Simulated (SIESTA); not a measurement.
## MoSe2 under changes of volume

One of the cells (28.692 Å³/atom); the others are scaled copies at fixed shape and fractional positions:

```
CELL_PARAMETERS angstrom
3.32115 0.00000 0.00000
-1.66058 2.87620 0.00000
0.00000 0.00000 36.04450
ATOMIC_POSITIONS crystal
Mo 0.33333 0.66667 0.09444
Mo 0.33333 0.66667 0.71746
Mo 0.66667 0.33333 0.28254
Mo 0.66667 0.33333 0.90556
Se 0.66667 0.33333 0.04854
Se 0.66667 0.33333 0.67162
Se 0.33333 0.66667 0.23664
Se 0.33333 0.66667 0.85967
Se 0.66667 0.33333 0.14033
Se 0.66667 0.33333 0.76336
Se 0.33333 0.66667 0.32838
Se 0.33333 0.66667 0.95146
```

| Quantity | Value |
| --- | --- |
| Program | SIESTA 5.4.2 |
| Functional | LDA |
| Potentials or basis | PseudoDojo 0.4 standard (LDA files) |
| Basis | DZP (energy shift 0.003 Ry; two zetas on semicore shells) |
| Grid cutoff | 800 Ry |
| Energy shift | 0.003 Ry |
| k mesh | 7 × 7 × 1 |
| Occupations | fermi-dirac, width 0.05 eV |
| Spin | no spin polarisation |

```csv
volume (Å³/atom),energy over the lowest point (meV/atom),gap on the mesh (eV),largest force (eV/Å)
26.971,27.10,1.34,1.537
27.545,10.13,1.32,1.137
28.118,1.39,1.30,0.780
28.692,0.00,1.28,0.445
29.266,5.17,1.26,0.135
29.840,16.26,1.23,0.245
30.414,?,?,?
```

Problem. What does the run at 30.414 Å³/atom give?

Solution. Energy over the lowest point 32.58 meV/atom; gap on the mesh 1.21 eV; largest force 0.517 eV/Å.

Worked out: A Birch-Murnaghan fit of order 3 (a polynomial in V^(-2/3)) to the other rows has its minimum at 28.52 Å³/atom with B0 = V·E''(V) = 94 GPa and B' = 4.5 at fixed shape and positions, which overstates the stiffness. It gives 32.62 meV/atom at 30.414 Å³/atom, against the run's 32.58. A straight line through the other rows of the gap, of slope -1.06 eV per unit of ln V, extrapolates to 1.22 eV, against the run's 1.21.

Energies are extrapolated to zero smearing.

Caveats: the basis of atomic orbitals isn't converged, which shifts pressures, moduli and gaps.

A mesh can miss the band edges. Spin-orbit coupling on Mo, Se is left out.

Cost: 7 timed runs behind this (LDA single point; inputs of 12 atoms) took 3.5 to 4.1 min of wall time each (median 3.8 min), on one thread of Arm Neoverse V1. Launch command of the longest: `siesta MoSe2.fdf > MoSe2.out 2>&1`. The hosts were shared, so the times are rough.
